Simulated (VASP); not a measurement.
Crystal: CaSi3Ir.

```
Ir Ca Si
1.0
    -2.09450    2.09450    4.94328
     2.09450   -2.09450    4.94328
     2.09450    2.09450   -4.94328
Ir Ca Si
1 1 3
Cartesian
  0.0000 0.0000 6.3978
  0.0000 0.0000 9.8863
  0.0000 2.0945 2.5610
  2.0945 0.0000 2.5610
  0.0000 0.0000 4.0431
```

The cell is a database's computed one.

Base run:

- Program: VASP 6.6.1
- Functional: r2SCAN
- Potentials or basis: VASP PAW PBE potentials, release 64 (Ir, Ca_sv, Si)
- Cutoff: 520 eV
- k mesh: 7 × 7 × 7
- Occupations: fermi-dirac, width 0.05 eV
- Spin: no spin polarisation

Its results: pressure 0.0 GPa; largest force 0.115 eV/Å.

Task: The run is repeated on the same cell with these changes: functional from r2SCAN to SCAN. What comes out?

Result: Pressure -2.2 GPa; largest force 0.179 eV/Å.

Caveats: the PAW data sets were made with another functional, which shifts forces and pressure a little.

Wall times with 5 atoms in the input: r2SCAN band structure, 23 min; SCAN band structure, 30 min. They ran on one MPI rank of AMD EPYC 9R45 (Zen 5). Launch command: `mpirun -np 1 vasp_std > vasp.out`. This isn't a like-for-like benchmark. The hosts were shared, so the times are rough.
